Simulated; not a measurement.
# AlCr2B2 (Cmmm): a single-point run

Wanted: a converged single-point run for AlCr2B2 (Cmmm), and a check of what comes out. The structure is shown as the input types it.

Program: an electronic-structure code. Level of theory: Kohn-Sham DFT, with the functional, basis and potentials that each input names. These are calculated values, not measurements.

7 further runs of the same task are left out: 4 for a known fault of the program, 3 set aside as unsound or not needed. Runs told in other sessions of the task aren't counted.

## (1) Starting point

Symmetry: Cmmm, No. 65, orthorhombic system. Conventional cell: a = 2.936 Å, b = 11.122 Å, c = 2.950 Å, α = 90.00°, β = 90.00°, γ = 90.00°. Al (site symmetry mmm) is surrounded by 2 B at 2.29 Å. Around Cr (site symmetry m2m) lie 6 B at 2.18 to 2.19 Å. B (site symmetry m2m) has 2 B at 1.76 Å and 6 Cr at 2.18 to 2.19 Å and 1 Al at 2.29 Å in its first shell of neighbours.

Coordinates:

```cif
data_structure
_symmetry_space_group_name_H-M 'P 1'
_symmetry_Int_Tables_number 1
_cell_length_a 5.7514
_cell_length_b 5.7514
_cell_length_c 2.9501
_cell_angle_alpha 90.000
_cell_angle_beta 90.000
_cell_angle_gamma 150.425
_cell_volume 48.16
loop_
_atom_site_label
_atom_site_type_symbol
_atom_site_fract_x
_atom_site_fract_y
_atom_site_fract_z
_atom_site_occupancy
Al1 Al 0.50000 0.50000 0.50000 1
Cr1 Cr 0.85141 0.14859 0.00000 1
Cr2 Cr 0.14859 0.85141 0.00000 1
B1 B 0.70601 0.29399 0.50000 1
B2 B 0.29399 0.70601 0.50000 1
```

## (2) The calculation

input.yaml reads:

```yaml
crystal:
  lattice:
    - [1.467956435066, -5.560950376228, -1.487504008795e-19]
    - [1.467956435066, 5.560950376228, 1.487504008795e-19]
    - [-7.854051578742e-35, 7.98850478407e-20, 2.950056714606]
  atoms:
    - { symbol: Al, position: [0.5, 0.5, 0.5] }
    - { symbol: Cr, position: [0.85140542152, 0.14859457848, 3.585888893001e-19], spin: 2.0 }
    - { symbol: Cr, position: [0.14859457848, 0.85140542152, -3.585888893001e-19], spin: 2.0 }
    - { symbol: B, position: [0.7060142987376, 0.2939857012624, 0.5] }
    - { symbol: B, position: [0.2939857012624, 0.7060142987376, 0.5] }
basis:
  ecutwfc: 420
  ecutrho_ratio: 4
kpoints:
  mp_grid: { grid: [8, 8, 8] }
hamiltonian:
  xc: pbe
  hubbard: { sites: [{ species: Cr, l: f, u_eff: 4.0 }] }
scf:
  occupations: { method: gaussian, width: 0.05 }
  max_iter: 60
output:
  forces: true
  stress: true
magnetization:
  spin_polarized: true
```

Run with:

```console
> dft run input.yaml --threads 4 --pin off --max-ram 8192MiB --backend cpu --events-out ev --progress --plain --runs-dir out
```

Output:

```text
Error: inconsistent input (hamiltonian.hubbard.sites[].l, hamiltonian.hubbard.sites[].shell): the file of Cr doesn't list 4f, and it can't be added: PBE doesn't bind the shell 4f of the free atom, whose level lies at +1.05 eV. Type an atom or ion with it (hamiltonian.pseudopotentials.projection_atoms), take another file or name another shell
```

Wall time 0.11 s (4 threads of Arm Neoverse V1, shared host); peak memory 0.081 GiB.

## (3) What went wrong

The program refused the input before any cycle. It says: «inconsistent input (hamiltonian.hubbard.sites[].l, hamiltonian.hubbard.sites[].shell): the file of Cr doesn't list 4f, and it can't be added: PBE doesn't bind the shell 4f of the free atom, whose level lies at +1.05 eV ...»

The suspect setting: hamiltonian.hubbard.sites is [{species: Cr, l: f, u_eff: 4.0}]. There is no such shell to put a U on.

What to do: name an existing shell.

## (4) Results

| quantity | value |
| --- | --- |
| ending | refused |
| cause | U on a missing shell |

Nothing from this run should be quoted.
